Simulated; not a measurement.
**YZn: levels along high-symmetry lines**

```xyz
2
Lattice="0.0000 2.9630 2.9630 2.9630 0.0000 2.9630 2.9630 2.9630 0.0000" Properties=species:S:1:pos:R:3 pbc="T T T"
Y     0.0000    0.0000    0.0000
Zn    2.9630    2.9630    2.9630
```

Atom numbers follow the list: Y1, Zn2.

Conventional cell: a = 5.926 Å, b = 5.926 Å, c = 5.926 Å, α = 90.00°, β = 90.00°, γ = 90.00°. Around Y (atom 1) lie 6 Zn at 2.96 Å. Zn (atom 2) has 6 Y at 2.96 Å as nearest neighbours.

Structure from Materials Project entry mp-179 (possibly hypothetical), not relaxed further.

Spin polarisation is left out, and whether a magnetic state lies lower isn't shown here.

All numbers below come from DFT, r2SCAN, all-electron LAPW, scalar-relativistic.

Numerical set-up: a Γ-centred 11×11×11 k mesh, Fermi–Dirac smearing of 0.05 eV, basis error target 0.5 meV/atom, no spin polarisation.

Points in fractions of the reciprocal vectors of this cell: Γ (0, 0, 0), X (0.5, 0, 0.5), U (0.625, 0.25, 0.625), K (0.375, 0.375, 0.75), L (0.5, 0.5, 0.5), W (0.5, 0.25, 0.75). The path joins them by straight lines in the order Γ–X–U–K–Γ–L–W–X; legs that retrace an earlier one aren't tabulated. Energies are in eV from the Fermi level.

(1) Is there a gap?

(2) List the levels between -20 and 4 eV at the symmetry points.

Answers

(1) none: with an odd electron count and no spin polarisation the bands can't all be full, a metal in this set-up (spin order or a larger cell could open a gap).

(2) 
Γ: -7.49 (×2), -7.42 (×3), -6.87, 1.84 (×3), 2.89 (×2)
X: -7.50, -7.47, -7.45, -7.30 (×2), -4.43, -1.07, 0.10, 2.47 (×2), 3.74
U: -7.45, -7.43, -7.41, -7.33, -7.31, -4.04, -0.99, -0.94, 1.11, 2.54, 3.86
K: -7.45, -7.43, -7.41, -7.33, -7.31, -4.04, -0.99, -0.94, 1.11, 2.54, 3.86
L: -7.40, -7.39 (×2), -7.33 (×2), -3.81, -2.87, 0.18 (×2), 3.73 (×2)
W: -7.46, -7.40, -7.39 (×2), -7.30, -3.96, -0.76 (×2), 0.02, 3.92 (×2)

Cost: the run behind this (2 atoms in its input) needed 17 s of wall time on one thread (processor not recorded). The program was a development build.
